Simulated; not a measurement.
# NbPO5: checks on the settings of a gradient run

Aim: follow the field gradients at the nuclei of NbPO5 through further changes. The cell is a structure deposited in the COD (the cell was measured well above room temperature). Its positions were relaxed in an earlier run. Planned: a check of xc_grid with ecutrho_ratio.

The COD cell was measured well above room temperature, so it is larger than a cold one.

Program: an electronic-structure code. Level of theory: DFT, PBE, plane-wave PAW, default files, scalar-relativistic, as far as a step names no other. These are calculated values, not measurements.

1 further run of the same task is left out (set aside as unsound or not needed).

## Step 1: The system as given

The structure is tetragonal, space group P4/nmm (No. 129). The conventional cell has a = 6.404 Å, b = 6.404 Å, c = 4.122 Å, α = 90.00°, β = 90.00°, γ = 90.00°. Around Nb (site symmetry 4mm) lie 5 O at 1.77 to 1.98 Å. P (site symmetry -4m2) has 4 O at 1.53 Å as nearest neighbours. O (site symmetry 4mm) has 1 Nb at 1.77 Å as nearest neighbours. O (site symmetry m) has 1 P at 1.53 Å and 1 Nb at 1.98 Å as nearest neighbours.

Structure file:

```
CELL_PARAMETERS angstrom
6.40430 0.00000 0.00000
0.00000 6.40430 0.00000
0.00000 0.00000 4.12170
ATOMIC_POSITIONS crystal
Nb 0.50000 0.00000 0.78773
Nb 0.00000 0.50000 0.21227
P 0.50000 0.50000 0.50000
P 0.00000 0.00000 0.50000
O 0.50000 0.00000 0.21620
O 0.00000 0.50000 0.78380
O 0.00000 0.19406 0.28151
O 0.30594 0.50000 0.28151
O 0.00000 0.80594 0.28151
O 0.69406 0.50000 0.28151
O 0.50000 0.30594 0.71849
O 0.80594 0.00000 0.71849
O 0.50000 0.69406 0.71849
O 0.19406 0.00000 0.71849
```

The earlier run gave: gap on the mesh 3.44 eV, largest force 0.002 eV/Å, pressure 4.9 GPa.

Site by site (atoms counted from 1):

| site | atoms | first shell | V_zz (10²¹ V/m²) | η | C_Q (MHz) |
| --- | --- | --- | --- | --- | --- |
| Nb | 1, 2 | 5 O at 1.77–1.98 Å | 1.14 | 0.00 | -8.80 (⁹³Nb) |
| P | 3, 4 | 4 O at 1.53 Å | 0.96 | 0.00 | – |
| O5 | 5, 6 | 1 Nb at 1.77 Å; also 1 Nb at 2.36 Å | -0.36 | 0.00 | 0.223 (¹⁷O) |
| O7 | 7, 8, 9, 10, … | 1 P at 1.53 Å, 1 Nb at 1.98 Å, angle 152° | 9.90 | 0.00 | -6.12 (¹⁷O) |

Conventions: |V_zz| ≥ |V_yy| ≥ |V_xx|, η = (V_xx − V_yy)/V_zz, C_Q = eQV_zz/h. Q values from Pyykkö, Mol. Phys. 116, 1328 (2018). A dash under C_Q marks elements without a common quadrupolar isotope.

## Step 2: Trying other settings (basis.xc_grid = 2, basis.ecutrho_ratio = 12)

The input, input.yaml:

```yaml
crystal:
  lattice:
    - [6.4043, 0.0, 0.0]
    - [0.0, 6.4043, 0.0]
    - [0.0, 0.0, 4.1217]
  atoms:
    - { symbol: Nb, position: [0.5, 0.0, 0.7877276545] }
    - { symbol: Nb, position: [0.0, 0.5, 0.2122723455] }
    - { symbol: P, position: [0.5, 0.5, 0.5] }
    - { symbol: P, position: [0.0, 0.0, 0.5] }
    - { symbol: O, position: [0.5, 0.0, 0.2162028939] }
    - { symbol: O, position: [0.0, 0.5, 0.7837971061] }
    - { symbol: O, position: [0.0, 0.1940564207, 0.2815128513] }
    - { symbol: O, position: [0.3059435793, 0.5, 0.2815128513] }
    - { symbol: O, position: [0.0, 0.8059435793, 0.2815128513] }
    - { symbol: O, position: [0.6940564207, 0.5, 0.2815128513] }
    - { symbol: O, position: [0.5, 0.3059435793, 0.7184871487] }
    - { symbol: O, position: [0.8059435793, 0.0, 0.7184871487] }
    - { symbol: O, position: [0.5, 0.6940564207, 0.7184871487] }
    - { symbol: O, position: [0.1940564207, 0.0, 0.7184871487] }
kpoints:
  mp_grid: { grid: [3, 3, 5] }
scf:
  occupations: { method: fermi_dirac, width: 0.02 }
hamiltonian:
  xc: pbe
  pseudopotentials: { kind: paw }
output:
  forces: true
  stress: true
  populations: true
  efg:
    quadrupole_moments_barn: { Nb: -0.32, O: -0.02558 }
    contact_densities: true
basis:
  xc_grid: 2
  ecutrho_ratio: 12
```

Command:

```sh
> dft run input.yaml --threads 1 --pin off --max-ram 3072MiB --backend cpu --events-out ev --progress --plain --runs-dir out
```

Standard output:

```text
Warning: RAYON_NUM_THREADS=1 ignored (pool sized by the plan → 1); use --threads N
Nb: output.efg is read without spin–orbit coupling, which moves field gradients at and beside such atoms by some per cent and up to a factor of two; PAW files take it under magnetization.noncollinear and magnetization.spin_orbit
Engine: dft, x86_64-unknown-linux-gnu
Pseudopotentials: kind: paw
Pseudopotential: Nb, paw, valence charge 13, recommended cutoff 420 eV (normal), Nb.paw
Pseudopotential: P, paw, valence charge 5, recommended cutoff 420 eV (normal), P.paw
Pseudopotential: O, paw, valence charge 6, recommended cutoff 420 eV (normal), O.paw
Functional definition: PBE
  parameter kappa = 0.804
  parameter beta = 0.06672455060314922
  exchange = pbe_x(kappa = kappa, mu = beta*pi^2/3)
  correlation = pbe_c(beta = beta)
Crystal: 14 atoms, lattice volume = 169.052 Å³
Basis set: ecut = 420 eV, 3321 PW (Γ), exchange–correlation on 150×150×96 points (8 copies of the dense FFT grid, shifted against one another)
Bands: 62, of which v1, the nominal top of the filled ones, is band 48 counted from 1 (47 counted from 0)
Symmetry: 16 space group operations
Space group: P4/nmm (ITA 129), of the structure as read, at distance tolerance 5.5e-5 Å
k-points: 9 of 45
Non-local potential: Nb, projectors of the file, l = 0: 3, l = 1: 2, l = 2: 2, l = 3: 1
Non-local potential: P, projectors of the file, l = 0: 2, l = 1: 2, l = 2: 2
Non-local potential: O, projectors of the file, l = 0: 2, l = 1: 2, l = 2: 1
PAW form: soft (Blöchl's): semilocal exchange-correlation on the pseudo side does not see the compensation charge
PAW one-centre angular grid: Nb, 590 points (default); XC on 64 Gauss nodes
PAW one-centre angular grid: P, 110 points (default); XC on 64 Gauss nodes
PAW one-centre angular grid: O, 110 points (default); XC on 64 Gauss nodes
Initial density: superposition of atomic densities (neutral atoms: chi_scale 0, normalization atom), corrected by the library's trained network
Initial wavefunctions: pseudopotential atomic-orbital guess
Functional: x = pbe(κ = 0.804, μ = 0.2195149727645171), c = pbe(β = 0.06672455060314922)
SCF iter   1: F=—  HF=-16299.992668 eV  |F-HF|=—  |Δ(HF+E_count)|=         —  Δρ=2.01e-3  dr2=2.10e-3  ethr=1.77e-3  ⟨swp⟩=7.2  Hψ=2693  notcnv=0  defer=9
preconditioner: auto → Resta (q_TF=auto, 2.483 Å⁻¹)  ε∞=4.5  [insulator: Δε(μ)=3.427 eV  Ē_g=13.642 eV  σ=0.020 eV  W_gap=1.00  n_scr=38 (ndim 8)  ℏωp=25.5 eV  f_vac=0.070  D(μ)=0.00/eV (n_scr^D=0)  ε∞_Penn≈4.5]
SCF iter   2: F=—  HF=-16299.994301 eV  |F-HF|=—  |Δ(HF+E_count)|=   1.63e-3  Δρ=1.12e-3  dr2=9.17e-4  ethr=2.18e-6  ⟨swp⟩=3.7  Hψ=1342  notcnv=0  defer=65
SCF iter   3: F=—  HF=-16299.995050 eV  |F-HF|=—  |Δ(HF+E_count)|=   7.49e-4  Δρ=5.86e-4  dr2=2.51e-4  ethr=9.55e-7  ⟨swp⟩=2.0  Hψ=758  notcnv=0  defer=65
SCF iter   4: F=—  HF=-16299.995318 eV  |F-HF|=—  |Δ(HF+E_count)|=   2.68e-4  Δρ=1.88e-4  dr2=6.48e-5  ethr=2.61e-7  ⟨swp⟩=2.1  Hψ=776  notcnv=0  defer=65
SCF iter   5: F=—  HF=-16299.995268 eV  |F-HF|=—  |Δ(HF+E_count)|=   4.95e-5  Δρ=6.90e-5  dr2=1.05e-5  ethr=6.75e-8  ⟨swp⟩=2.3  Hψ=788  notcnv=0  defer=65
SCF iter   6: F=—  HF=-16299.995271 eV  |F-HF|=—  |Δ(HF+E_count)|=   2.93e-6  Δρ=2.73e-5  dr2=1.27e-6  ethr=1.10e-8  ⟨swp⟩=2.0  Hψ=788  notcnv=0  defer=65
SCF iter   7: F=—  HF=-16299.995272 eV  |F-HF|=—  |Δ(HF+E_count)|=   9.13e-7  Δρ=1.02e-5  dr2=2.51e-7  ethr=1.32e-9  ⟨swp⟩=2.1  Hψ=868  notcnv=0  defer=65
SCF iter   8: F=-16299.995272 eV  HF=-16299.995272 eV  |F-HF|=1.28e-8  |Δ(HF+E_count)|=   3.37e-8  Δρ=2.85e-6  dr2=2.45e-8  ethr=1.04e-10  ⟨swp⟩=13.7  Hψ=2641  notcnv=0
SCF 1 converged in 8 iterations: F = -16299.995272 eV  dr2 = 2.45e-8
SCF converged after 8 iterations
Free energy (F): -16299.995272 eV
Harris-Foulkes:  -16299.995272 eV  (|F-HF|=1.28e-8)
Internal energy: -16299.995272 eV  (E = F + TS)
E sigma→0 (E₀):  -16299.995272 eV
Fermi energy:    7.399082 eV
--- Per-component energies (eV) ---
  E_band       = -596.141806
  E_kinetic    = 2712.483830
  E_local      = -6431.139164  (includes V_loc(G=0)·N_el)
  E_nonlocal   = 770.719437
  E_hartree    = 2216.765326
  E_xc         = -1215.394502
  E_vxc        = -1493.041091  (∫ρ·V_xc dr)
  E_paw        = -8867.344833  (= ΣΔE_a)
  E_vpaw       = -588.696841  (= ΣTr[D̂ρ^β])
  E_aug_tail   = 0.000024  (compensation charges beyond the density's cutoff)
  E_ewald      = -5486.085390
  E_smearing   = -0.000000  (= −TS)
  E_closure    = -0.000000  (closes the sum)
  Σ components = -16299.995272   (vs F -16299.995272, Δ=0.00e0)
--- Forces (eV/Å), atoms counted from 1 ---
  atom   1  Nb     0.00000000     0.00000000    -0.00007786
  atom   2  Nb     0.00000000     0.00000000     0.00007786
  atom   3  P      0.00000000     0.00000000     0.00000000
  atom   4  P      0.00000000     0.00000000     0.00000000
  atom   5  O      0.00000000     0.00000000    -0.00178693
  atom   6  O      0.00000000     0.00000000     0.00178693
  atom   7  O      0.00000000    -0.00084368    -0.00046266
  atom   8  O      0.00084368     0.00000000    -0.00046266
  atom   9  O      0.00000000     0.00084368    -0.00046266
  atom  10  O     -0.00084368    -0.00000000    -0.00046266
  atom  11  O      0.00000000     0.00084368     0.00046266
  atom  12  O      0.00084368     0.00000000     0.00046266
  atom  13  O      0.00000000    -0.00084368     0.00046266
  atom  14  O     -0.00084368     0.00000000     0.00046266
  max |Σ_I F_I| component: 8.67e-18 eV/Å
--- Stress (GPa, compression-positive) ---
        5.748638       0.000000       0.000000
        0.000000       5.748638       0.000000
        0.000000       0.000000       3.269914
  P = ⅓ Tr σ = 4.9224 GPa (49.224 kbar)
--- PAW observables at the nuclei: V_zz in 10²¹ V/m², potentials from the cell's mean, atoms counted from 1 ---
  atom   1  Nb V_zz =    +1.134222   η = 0.0000   by run symmetry: allowed   C_q = -8.7761 MHz
            electrostatic potential = -6130.985820 V   contact ρ = 540931.713270 e/Å³
  atom   2  Nb V_zz =    +1.134222   η = 0.0000   by run symmetry: allowed   C_q = -8.7761 MHz
            electrostatic potential = -6130.985820 V   contact ρ = 540931.713270 e/Å³
  atom   3  P  V_zz =    +0.962486   η = 0.0000   by run symmetry: allowed
            electrostatic potential = -1490.171701 V   contact ρ = 16006.417623 e/Å³
  atom   4  P  V_zz =    +0.962486   η = 0.0000   by run symmetry: allowed
            electrostatic potential = -1490.171701 V   contact ρ = 16006.417623 e/Å³
  atom   5  O  V_zz =    -0.361986   η = 0.0000   by run symmetry: allowed   C_q = +0.2239 MHz
            electrostatic potential = -622.421865 V   contact ρ = 2159.238901 e/Å³
  atom   6  O  V_zz =    -0.361986   η = 0.0000   by run symmetry: allowed   C_q = +0.2239 MHz
            electrostatic potential = -622.421865 V   contact ρ = 2159.238901 e/Å³
  atom   7  O  V_zz =    +9.899877   η = 0.0042   by run symmetry: allowed   C_q = -6.1233 MHz
            electrostatic potential = -621.903672 V   contact ρ = 2155.638993 e/Å³
  atom   8  O  V_zz =    +9.899877   η = 0.0042   by run symmetry: allowed   C_q = -6.1233 MHz
            electrostatic potential = -621.903672 V   contact ρ = 2155.638993 e/Å³
  atom   9  O  V_zz =    +9.899877   η = 0.0042   by run symmetry: allowed   C_q = -6.1233 MHz
            electrostatic potential = -621.903672 V   contact ρ = 2155.638993 e/Å³
  atom  10  O  V_zz =    +9.899877   η = 0.0042   by run symmetry: allowed   C_q = -6.1233 MHz
            electrostatic potential = -621.903672 V   contact ρ = 2155.638993 e/Å³
  atom  11  O  V_zz =    +9.899877   η = 0.0042   by run symmetry: allowed   C_q = -6.1233 MHz
            electrostatic potential = -621.903672 V   contact ρ = 2155.638993 e/Å³
  atom  12  O  V_zz =    +9.899877   η = 0.0042   by run symmetry: allowed   C_q = -6.1233 MHz
            electrostatic potential = -621.903672 V   contact ρ = 2155.638993 e/Å³
  atom  13  O  V_zz =    +9.899877   η = 0.0042   by run symmetry: allowed   C_q = -6.1233 MHz
            electrostatic potential = -621.903672 V   contact ρ = 2155.638993 e/Å³
  atom  14  O  V_zz =    +9.899877   η = 0.0042   by run symmetry: allowed   C_q = -6.1233 MHz
            electrostatic potential = -621.903672 V   contact ρ = 2155.638993 e/Å³
--- Band table (eV; the first three rows and the last of 9) ---
  k-point 0: bands = ["-48.9184", "-48.9183", "-25.1583", "-25.1574", "-25.1279", "-25.1279", "-25.1245", "-25.1245", "-14.9634", "-14.8409", "-12.3399", "-12.2500", "-12.0655", "-12.0655", "-12.0118", "-12.0118", "-10.3635", "-10.3530", "-3.2297", "-3.1764", "-1.2031", "-0.9975", "0.7726", "0.7726", "0.9487", "0.9487", "1.4398", "2.1303", "2.5114", "2.6980", "2.6980", "3.3459", "3.5293", "3.5293", "3.5574", "3.5574", "3.6061", "3.6061", "3.7666", "3.7671", "4.1683", "4.5992", "4.6449", "4.6627", "4.6627", "4.9756", "4.9756", "5.6956", "9.3756", "9.9460", "9.9908", "9.9908", "10.0325", "10.0325", "11.2958", "11.3467", "12.0226", "12.3192", "12.6571", "15.2324", "15.5564", "15.5564"]
  k-point 1: bands = ["-48.9180", "-48.9179", "-25.1868", "-25.1857", "-25.1265", "-25.1265", "-25.1237", "-25.1237", "-14.9060", "-14.7896", "-12.4207", "-12.3273", "-12.0572", "-12.0572", "-12.0078", "-12.0078", "-10.1093", "-10.0983", "-3.2350", "-3.1613", "-1.2027", "-0.9987", "0.5966", "0.5966", "0.8067", "0.8067", "1.5515", "2.1941", "2.4355", "2.4355", "2.6444", "2.8554", "2.8554", "2.8780", "3.2101", "3.4775", "3.8032", "3.8032", "3.8325", "4.0286", "4.0286", "4.0385", "4.2158", "4.9763", "4.9763", "5.2126", "5.2126", "5.6078", "9.3519", "9.9781", "10.2919", "10.2919", "10.3838", "10.3838", "11.3940", "12.1223", "12.3196", "13.1147", "13.5863", "15.6084", "15.6888", "15.6888"]
  k-point 2: bands = ["-48.9173", "-48.9173", "-25.2323", "-25.2310", "-25.1238", "-25.1238", "-25.1227", "-25.1227", "-14.8052", "-14.6997", "-12.5608", "-12.4590", "-12.0434", "-12.0434", "-12.0019", "-12.0019", "-9.6555", "-9.6466", "-3.2421", "-3.1331", "-1.2016", "-0.9834", "0.3445", "0.3445", "0.5681", "0.5681", "1.4278", "1.6049", "1.7855", "2.2116", "2.2116", "2.4412", "2.4412", "2.8852", "2.8871", "2.9356", "3.7146", "3.8032", "3.9448", "3.9448", "3.9538", "4.0927", "4.0927", "5.4499", "5.4661", "5.4661", "5.5824", "5.5824", "9.3212", "10.0245", "10.8845", "10.8845", "10.9621", "10.9621", "11.4576", "12.3183", "13.1774", "14.0341", "14.9912", "15.9031", "15.9031", "16.5075"]
  k-point 8: bands = ["-48.9173", "-48.9173", "-25.2317", "-25.2314", "-25.1256", "-25.1254", "-25.1230", "-25.1228", "-14.6164", "-14.5844", "-12.5028", "-12.3837", "-12.3530", "-12.2670", "-12.1128", "-12.0949", "-9.6518", "-9.6498", "-2.3475", "-2.2595", "-0.9050", "-0.8191", "-0.3356", "-0.1328", "0.2999", "0.3643", "1.6007", "1.7037", "1.7929", "1.8206", "1.8812", "2.0583", "2.3863", "2.5718", "3.0824", "3.1685", "3.2559", "3.5319", "3.9112", "4.3424", "4.4411", "4.5429", "4.6806", "4.8495", "5.0497", "5.1826", "5.4256", "5.4900", "9.2256", "9.3983", "10.6346", "10.6574", "10.8149", "10.8504", "12.9448", "13.3468", "14.1807", "14.5023", "15.6357", "16.1480", "16.2228", "16.3659"]
--- Löwdin populations: 14 sites ---
  site symbol       q [e]
     0     Nb     11.4126
     1     Nb     11.4126
     2      P      2.7739
     3      P      2.7739
     4      O      6.5176
     5      O      6.5176
     6      O      6.6960
     7      O      6.6960
     8      O      6.6960
     9      O      6.6960
    10      O      6.6960
    11      O      6.6960
    12      O      6.6960
    13      O      6.6960
  spilling = 0.010666 (of n_electrons = 96.000000)
```

Run time: 6.4 s. Hardware: 1 thread of an x86-64 CPU, shared host; peak memory 0.76 GiB.

The run ends with gap on the mesh 3.44 eV, largest force 0.002 eV/Å, pressure 4.9 GPa.

Against step 1 (V_zz in 10²¹ V/m²):

```
site       atoms  V_zz, PBE relaxed  V_zz, new settings  η, PBE relaxed  η, new settings
  Nb        1, 2               1.14                1.13            0.00             0.00
   P        3, 4               0.96                0.96            0.00             0.00
  O5        5, 6              -0.36               -0.36            0.00             0.00
  O7  7, 8, 9, …               9.90                9.90            0.00             0.00
```

The sizes of the gradients above 0.15 moved by 0.2 % in the median, 0.3 % at the site that moves most (small gradients counted from 0.15; Nb, 1.137 to 1.134). The free energy stayed within 0.1 meV/atom.

## Step 3: Results

```
                                                           quantity                                                                                                           value
                                                     state (step 1)                                             gap on the mesh 3.44 eV, largest force 0.002 eV/Å, pressure 4.9 GPa
                                   V_zz by site, step 1 (10²¹ V/m²)                                                                              Nb 1.14, P 0.96, O5 -0.36, O7 9.90
                                        largest C_Q in size, step 1                                                                                            8.80 MHz, ⁹³Nb at Nb
step 2 (basis.xc_grid = 2, basis.ecutrho_ratio = 12) against step 1  0.2 % in the median, 0.3 % at the site that moves most (small gradients counted from 0.15; Nb, 1.137 to 1.134)
```

In words: The largest gradient sits at O7 (1 P at 1.53 Å, 1 Nb at 1.98 Å, angle 152°). The program warns that gradients near heavy atoms lack spin–orbit coupling.

These are semilocal Kohn-Sham gaps, which aren't the measured quantity. Such gaps usually fall short of the measured ones.
